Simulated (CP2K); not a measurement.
Crystal: GaSe.

```
Se Ga
1.0
     8.97329    0.00000    0.00000
     8.17958    3.68978    0.00000
     8.17958    1.75952    3.24323
Se Ga
2 2
Direct
  0.57597 0.57597 0.57597
  0.75767 0.75767 0.75767
  0.95354 0.95354 0.95354
  0.04681 0.04681 0.04681
```

Measurements of this composition are mostly on another form, of space group No. 187.

Base run:

| Property | Result |
| --- | --- |
| Program | CP2K 2026.2 |
| Functional | PBEsol |
| Potentials or basis | POTENTIAL_UZH Se GTH-PBE-q6, Ga GTH-PBE-q13; TZVP-MOLOPT-PBE-GTH basis |
| Density cutoff | 6123 eV |
| k mesh | 8 × 8 × 8 |
| Occupations | gaussian, width 0.1 eV |
| Spin | no spin polarisation |

Its results: band gap on the k mesh 1.16 eV, direct; pressure 0.9 GPa.

Q: The run is repeated on the same cell with these changes: functional from PBEsol to PBE; ngrids from 4 to 5. What comes out?

A: Band gap on the k mesh 1.28 eV, direct; pressure 3.2 GPa.

Caveats: the basis of atomic orbitals isn't converged, which shifts pressures, moduli and gaps; the potentials were made for another functional, which shifts forces and pressure (some runs).

A k mesh can miss the band edges.

Wall time of the runs with 4 atoms in the input: PBE single point, 3.1 min; PBEsol single point, 3.2 min. They ran on one thread of Arm Neoverse V2. Launch command: `OMP_NUM_THREADS=1 cp2k.psmp -i gase_scf.inp -o gase_scf.out`. Each time covers all that its run computed. The hosts were shared with other jobs, which can slow a run.
